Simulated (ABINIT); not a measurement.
The system is Te2Pd (Merenskyite).

```
CELL_PARAMETERS angstrom
4.03650 0.00000 0.00000
-2.01825 3.49571 0.00000
0.00000 0.00000 5.12620
ATOMIC_POSITIONS crystal
Te 0.66667 0.33333 0.75000
Te 0.33333 0.66667 0.25000
Pd 0.00000 0.00000 0.00000
```

Base run:

* Program: ABINIT 10.8.3 (patched build)
* Functional: WC
* Potentials or basis: JTH PAW PBE v2.0
* Cutoff: 626 eV
* k mesh: 8 × 8 × 5
* Occupations: fermi-dirac, width 0.05 eV
* Spin: no spin polarisation

Its results: band gap on the k mesh none (metal or under the smearing width); pressure 4.0 GPa; largest force 0.923 eV/Å.

**Question.** After a change of settings the same cell gave: band gap on the k mesh none (metal or under the smearing width); pressure 1.9 GPa; largest force 0.786 eV/Å. Which change was it?
A. functional from WC to PBEsol; k mesh from 8 × 8 × 5 to 5 × 5 × 3
B. functional from WC to SOGGA
C. functional from WC to revPBE
D. functional from WC to RPBE

**Answer.** B.

Caveats: the PAW data sets were made with another functional, which shifts forces and pressure a little; spin-orbit coupling is left out, which moves the levels of the heavy elements; the cell's inner coordinates are idealised or old, which leaves forces on the atoms.

Runs at the PBE level aren't shown here.

Run times: 7 timed runs behind this (inputs of 3 atoms) needed 34 s to 4 min of wall time each (median 3.3 min), on one thread of Intel Xeon 6975P-C (Granite Rapids). Among them: PBEsol single point, 34 s; RPBE band structure, 2.6 min; revPBE band structure, 3.3 min; WC band structure, 3.6 min; SOGGA band structure, 4 min. This isn't a like-for-like benchmark. The hosts were shared with other jobs.
